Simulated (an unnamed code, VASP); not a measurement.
## Cross-check of Hf33O64 (start site: Hf_i (6-fold void)) between VASP and the unnamed code

Aim: how closely do two programs agree when they are given the same cell, functional and k mesh? The cell is taken from a series of runs on this material, whose earlier steps may have relaxed, scaled, displaced or heated it; both programs get it as it stands.

Main program and level: unnamed code; plane waves, with VASP 6.6.1 beside it; PBEsol.

### 1. Starting point

The cell holds 97 atoms: 33 Hf and 64 O. Cell: a = 10.229 Å, b = 10.363 Å, c = 10.593 Å, α = 90.0°, β = 99.5°, γ = 90.0°. It derives from HfO2 (HfO2 (P2_1/c)). Nearest the centre at fractional (0.435, 0.235, 0.483): Hf33 at 0.18 Å, O47 at 2.06 Å, O44 at 2.10 Å, O78 at 2.11 Å, O40 at 2.24 Å, O73 at 2.25 Å, Hf7 at 2.39 Å, O34 at 2.43 Å. The cell carries charge +1.

### 2. The unnamed code: single point, PBEsol

The unnamed code runs on its PAW soft_1 files.

With cell and atoms fixed, the geometry can't cause a difference; cores, projectors, grids and the points listed under the comparison can.

File input.yaml:

```yaml
crystal:
  checkpoint: "../qp1_M1.relax.run"
  host: checkpoint
total_charge: 1
basis:
  ecutwfc: 420
  xc_grid: 2
hamiltonian:
  xc: pbesol
  pseudopotentials: { kind: paw, paw: { folder: soft_1 }, xc_functional: pbe }
kpoints:
  mp_grid: { grid: [1, 1, 1], shift: [0.25, 0.25, 0.25] }
magnetization:
  spin_polarized: true
  initial_magnetization: 1
  spin_locking: { lock_magnetization: hard }
scf:
  occupations: { method: fermi_dirac, width: 0.01 }
  max_iter: 100
output:
  forces: true
  eigenvalues: true
  charged_corrections:
    epsilon: [[5.04, 0.0, 0.14], [0.0, 5.06, 0.0], [0.14, 0.0, 4.74]]
    static_epsilon: [[21.35, 0.0, 1.58], [0.0, 19.46, 0.0], [1.58, 0.0, 15.71]]
    defect_position: [0.434648, 0.235182, 0.483403]
checkpoint:
  write: "../qp1_M1.pbesol.run"
  compress: false
  write_wavefunctions: false
  write_every: 100000
```

Started as:

```
dft run input.yaml --threads 32 --pin off --max-ram 56524MiB --backend cuda --events-out ev --progress --plain --runs-dir out --max-vram 78GiB
```

Output:

```text
crystal.checkpoint: the structure is that of <dir>, a `relax` run, at its step 10: its result, under r2scan at a charge of 1 e; 97 atoms read, 0 with a starting moment; this deck's functional is pbeso [...]
Engine: dft, aarch64-unknown-linux-gnu
[...]
Pseudopotential: Hf, paw, valence charge 26, recommended cutoff 420 eV (normal), soft_1/Hf.paw
Pseudopotential: O, paw, valence charge 6, recommended cutoff 420 eV (normal), soft_1/O.paw
Functional definition: PBEsol
[...]
Crystal: 97 atoms, lattice volume = 1107.655 Å³
Basis set: ecut = 420 eV, 21675 PW (Γ), exchange–correlation on 144×144×144 points (8 copies of the dense FFT grid, shifted against one another)
Bands: 746, of which v1, the nominal top of the filled ones, is band 621 counted from 1 (620 counted from 0)
[...]
preconditioner: auto → Resta (q_TF=auto, 2.780 Å⁻¹)  ε∞=5.0  [insulator: Δε(μ)=0.252 eV  Ē_g=19.131 eV  σ=0.010 eV  W_gap=1.00  n_scr=414 (ndim 8)  ℏωp=38.2 eV  f_vac=0.008  D(μ)=0.00/eV (n_scr^D=0)   [...]
spin=Collinear: Resta preconditioning applied to the charge; magnetization (m = ρ↑ − ρ↓) channel mixes plain (no charge-response kernel on spin).
SCF iter   2: F=—  HF=-550857.736332 eV  |F-HF|=—  |Δ(HF+E_count)|=    2.49e1  Δρ=3.02e-2 (↑3.01e-2 ↓3.02e-2)  dr2=4.29e1  dr2_m=1.04e-1  M=1.000 μB ∫|m|=1.115 μB  β_m=0.42  ethr=3.10e-3  ⟨swp⟩=3.0  H [...]
[...]
SCF iter   5: F=—  HF=-550844.760988 eV  |F-HF|=—  |Δ(HF+E_count)|=   1.83e-1  Δρ=2.66e-3 (↑2.63e-3 ↓2.66e-3)  dr2=3.13e-1  dr2_m=4.79e-4  M=1.000 μB ∫|m|=1.082 μB  β_m=0.81  ethr=6.86e-5  ⟨swp⟩=3.0   [...]
SCF iter   6: F=—  HF=-550844.834360 eV  |F-HF|=—  |Δ(HF+E_count)|=   7.34e-2  Δρ=1.08e-3 (↑1.08e-3 ↓1.07e-3)  dr2=5.28e-2  dr2_m=6.79e-5  M=1.000 μB ∫|m|=1.078 μB  β_m=0.69  ethr=2.53e-5  ⟨swp⟩=3.5   [...]
[...]
SCF 1 converged in 14 iterations: F = -550844.825631 eV  dr2 = 5.17e-8
[...]
SCF converged after 14 iterations
[...]
```

The job ended after 3.9 s (1 × NVIDIA GB200 (shared by up to 2 runs) with 32 threads of Arm Neoverse V2, shared host; peak memory 1.5 GiB).

### 3. VASP: single point, PBEsol

The same cell, functional, mesh and smearing now go to VASP, with its own data sets.

Lines of VASP's logs that name or quote its potential files are left out.

File INCAR:

```
SYSTEM = Hf33O64
PREC = Accurate
ENCUT = 520
EDIFF = 1E-06
NELM = 200
ISMEAR = -1
SIGMA = 0.01
LREAL = Auto
ALGO = Normal
GGA = PS
NELECT = 713
NBANDS = 424
ISPIN = 2
MAGMOM = 0.01 -0 0 0 0 0 0.02 0 0 0.01 0 0 0 0 0 0 0.08 0 -0 0 0 0 0 0.01 0 0 0 0 0 0 0 0 0.12 0.01 0 0 0 0 0 -0 0 0 0 0 0 -0 0.01 -0 0 0 0 0 0 0 0 0 0 0 0 -0 -0 0 -0 0 0 0.02 0.01 -0 0 -0 -0 0 0.02 0 0 0.01 0 0.01 -0 0 0 0 0 0 0 -0 0 0 0 0 0 -0 0 0 0 0 0
LASPH = .TRUE.
LMAXMIX = 4
LORBIT = 11
LWAVE = .FALSE.
LCHARG = .FALSE.
ISIF = 2
ISYM = 0
NUPDOWN = 1
GGA_COMPAT = .FALSE.
NCORE = 2
```

File POSCAR:

```
Hf33O64
1.0
   10.2294504898      0.0000000000      0.0087819208
    0.0000000000     10.3626286749      0.0000000000
   -1.7504376039      0.0000000000     10.4476751421
Hf O
33 64
Direct
    0.1346883016      0.2290502237      0.3577814489
    0.3601982125      0.4933390743      0.3945482143
    0.3623062488      0.2744927122      0.1465045674
[... 3 atom lines left out ...]
    0.3462741409      0.2706748064      0.6761060232
    0.1352723702      0.0186238466      0.6082254896
[... 1 atom line left out ...]
    0.3606576629      0.9651662389      0.3987071793
[... 5 atom lines left out ...]
    0.1381460170      0.5219761904      0.6067019213
    0.6518055061      0.2311756190      0.3452054067
[... 3 atom lines left out ...]
    0.6385431675      0.2310402233      0.8521868049
[... 1 atom line left out ...]
    0.8616896707      0.2707054215      0.6429544456
    0.6397236391      0.0183150366      0.6015802678
[... 7 atom lines left out ...]
    0.6391963166      0.5209499046      0.6028183413
    0.4373941596      0.2324977990      0.4668182019
    0.2370475985      0.3611309120      0.4947705764
    0.3025492265      0.1403057819      0.2899273070
[... 1 atom line left out ...]
    0.2255820583      0.3845971918      0.2426474750
    0.0461109712      0.1677649516      0.1736861721
    0.4651119748      0.4192084362      0.0780524956
    0.4778132126      0.3554835715      0.3192466845
    0.0367627877      0.0813608900      0.4240931384
[... 1 atom line left out ...]
    0.2689308283      0.1204418794      0.7735477296
    0.2792637830      0.1166979387      0.5226675961
    0.2119949679      0.3874872078      0.7515818795
    0.0355052927      0.1679145818      0.6747925315
    0.4693040966      0.4103815509      0.5742518394
    0.4661373958      0.3378280613      0.8357154431
[... 1 atom line left out ...]
    0.2216796640      0.8642367491      0.4924620301
    0.2722686678      0.6287206328      0.2592195530
[... 1 atom line left out ...]
    0.2237864612      0.8865596988      0.2406940364
[... 2 atom lines left out ...]
    0.4631279073      0.8261452918      0.3270184692
[... 3 atom lines left out ...]
    0.2772494336      0.6263415705      0.5129016725
[... 2 atom lines left out ...]
    0.4672281191      0.9114241860      0.5778162065
[... 2 atom lines left out ...]
    0.7314133854      0.3748500892      0.4863239086
    0.7859485828      0.1171944008      0.2539078551
[... 1 atom line left out ...]
    0.7312430339      0.3791792632      0.2341437865
    0.5383094964      0.1705684441      0.1698862375
[... 2 atom lines left out ...]
    0.5423303286      0.0667889352      0.4132362512
[... 1 atom line left out ...]
    0.7711806743      0.1206360776      0.7561952832
    0.7812435848      0.1275244640      0.5080598371
    0.7220290132      0.3777242192      0.7363364277
    0.5246403869      0.1671175916      0.6643058516
[... 2 atom lines left out ...]
    0.5338970111      0.0846662492      0.9197788803
    0.7247929599      0.8701163872      0.4896179997
[... 6 atom lines left out ...]
    0.5355531860      0.5894280820      0.4258352538
[... 4 atom lines left out ...]
    0.5335069229      0.6625786757      0.6748798443
[... 2 atom lines left out ...]
    0.5338674003      0.5852174008      0.9238745286
```

File KPOINTS:

```
Points of the shifted mesh
1
Reciprocal
 0.2500000000  0.2500000000  0.2500000000 1
```

PAW data sets: Hf_pv and O (PBE family, release 64).

Started as:

```
mpirun -np 8 vasp_std
```

Output:

```text
[banner, memory and clock lines left out]
running    8 mpi-ranks, on    1 nodes
[...]
|                                                                             |
|               ----> ADVICE to this user running VASP <----                  |
|                                                                             |
|     You enforced a specific xc type in the INCAR file but a different       |
|     [... a line on the potential file left out ...]
|     I HOPE YOU KNOW WHAT YOU ARE DOING!                                     |
|                                                                             |

 LDA part: xc-table for (Slater+PW92), standard interpolation
 POSCAR, INCAR and KPOINTS ok, starting setup
[...]
entering main loop
       N       E                     dE             d eps       ncg     rms          rms(c)
DAV:   1     0.509456630305E+04    0.50946E+04   -0.40400E+05  1696   0.169E+03
DAV:   2    -0.765174925345E+03   -0.58597E+04   -0.56579E+04  2032   0.451E+02
DAV:   3    -0.117631719917E+04   -0.41114E+03   -0.40844E+03  1960   0.105E+02
DAV:   4    -0.118508957278E+04   -0.87724E+01   -0.87349E+01  1960   0.161E+01
DAV:   5    -0.118532295739E+04   -0.23338E+00   -0.23286E+00  1960   0.234E+00BRMIX: very serious problems
 the old and the new charge density differ
 old charge density:   714.00000 new  713.00000
    0.323E+02
DAV:   6    -0.103493276692E+04    0.15039E+03   -0.83220E+02  1880   0.417E+01    0.265E+02
DAV:   7    -0.103181101439E+04    0.31218E+01   -0.60621E+01  1968   0.144E+01    0.105E+02
DAV:   8    -0.103159698128E+04    0.21403E+00   -0.51044E+00  2136   0.358E+00    0.129E+01
DAV:   9    -0.103137149586E+04    0.22549E+00   -0.74980E-01  1912   0.174E+00    0.835E+00
[...]
DAV:  15    -0.103135831178E+04   -0.24421E-04   -0.43513E-05  1880   0.127E-02    0.250E-02
DAV:  16    -0.103135831425E+04   -0.24666E-05   -0.88618E-06  2088   0.700E-03    0.159E-02
DAV:  17    -0.103135831455E+04   -0.30212E-06   -0.20730E-06  1272   0.284E-03
   1 F= -.10313583E+04 E0= -.10313583E+04  d E =-.993578E-14  mag=     1.0000
```

Parts of OUTCAR (step 3):

```text
  FREE ENERGIE OF THE ION-ELECTRON SYSTEM (eV)
  ---------------------------------------------------
  free  energy   TOTEN  =     -1031.3583145496 eV

  energy  without entropy=    -1031.3583145496  energy(sigma->0) =    -1031.35831455

 magnetization (x)
# of ion       s       p       d       tot
------------------------------------------
    1        0.000   0.003   0.025   0.028
    2       -0.000  -0.000  -0.005  -0.005
    3        0.000   0.000   0.001   0.001
    4        0.000   0.000   0.001   0.001
    5        0.000   0.000   0.003   0.003
    6        0.000   0.000   0.000   0.000
    7        0.001   0.003   0.052   0.056
    8        0.000   0.000   0.002   0.002
    9        0.000   0.000   0.001   0.001
   10        0.000   0.002   0.017   0.020
   11        0.000   0.000   0.002   0.002
   12        0.000   0.000   0.000   0.001
   13       -0.000   0.000   0.000   0.000
[...]
--------------------------------------------------
tot          0.033   0.152   0.593   0.778
```

Harder data sets than Hf_pv exist (the GW ones), and pressures, volumes and forces can shift noticeably with them.

### 4. Comparison

Known differences besides the potentials themselves: VASP starts from the moments at which the unnamed code ended; the cutoff is 420 eV in the unnamed code and 520 eV in VASP (PREC = Accurate, projectors in real space); the unnamed code makes its cores anew for this functional, VASP keeps those of its PBE data sets; site moments are counted in spheres of each program's own size. Total energies have different zeros and are not compared.

The two programs side by side:

```
                             quantity  unnamed  VASP  difference
total moment, fixed by the input (μB)    1.00  1.00        0.00
                  moment on Hf33 (μB)    0.12  0.32       -0.19
                  moment on Hf17 (μB)    0.09  0.21       -0.12
                   moment on Hf7 (μB)    0.02  0.06       -0.03
```

Forces on 8 of the 97 atoms, those with the largest forces and the largest differences (eV/Å; atoms numbered as in POSCAR):

```
atom         unnamed x, y, z            VASP x, y, z
 Hf4     0.061, 0.037, 0.021    0.009, 0.029, -0.103
 Hf7    -0.224, 0.092, 0.246    -0.153, 0.076, 0.261
Hf17   0.233, -0.172, -0.189   0.218, -0.159, -0.262
Hf33  -0.242, -0.151, -0.169  -0.273, -0.139, -0.127
 O34    0.177, -0.047, 0.081    0.218, -0.075, 0.064
 O40    0.096, -0.090, 0.106    0.010, -0.176, 0.146
 O44    0.152, 0.160, -0.011    0.157, 0.176, -0.014
 O73    0.106, 0.204, -0.026     0.038, 0.271, 0.068
```

The forces differ by 36 meV/Å r.m.s., which is 54.5 % of the r.m.s. force of 0.066 eV/Å (both taken over all components). The cell carries a charge of +1 e against a uniform background, so its pressure also hangs on how the neutralising background is counted, and in a defect's cell a gap may be the spacing between its levels. The total moments and the pattern agree; the site moments differ because the programs count them in spheres of different size.

### 5. What came out

```yaml
r_m_s_force_difference_single_point_pbesol: 36 meV/Å
```

What this shows: The r.m.s. force difference is 36 meV/Å (single point, PBEsol), beyond the 12 meV/Å picked in this series as the mark of a large difference. The data sets hold unlike numbers of valence electrons (1241 in the unnamed code and 713 in VASP), so part of the differences may come from the potentials. What causes the difference of the single point, PBEsol pair stays open here. How closely two codes agree says nothing of how well the functional describes the real material.

[Lines on the potential files, build, host, timing and source positions are cut from VASP's logs without a mark.]

[Logs are printed without paths, hosts, clocks, repeated set-up lines and the standing remarks that a program may print on its own settings, such as how far it seeks lower states.]

[Hosts, paths, dates, database ids (printed as entryN), source tags and the programs' standing remarks are cut or masked in the printed files.]

[VASP runs that did not converge can be left out without a line of their own.]
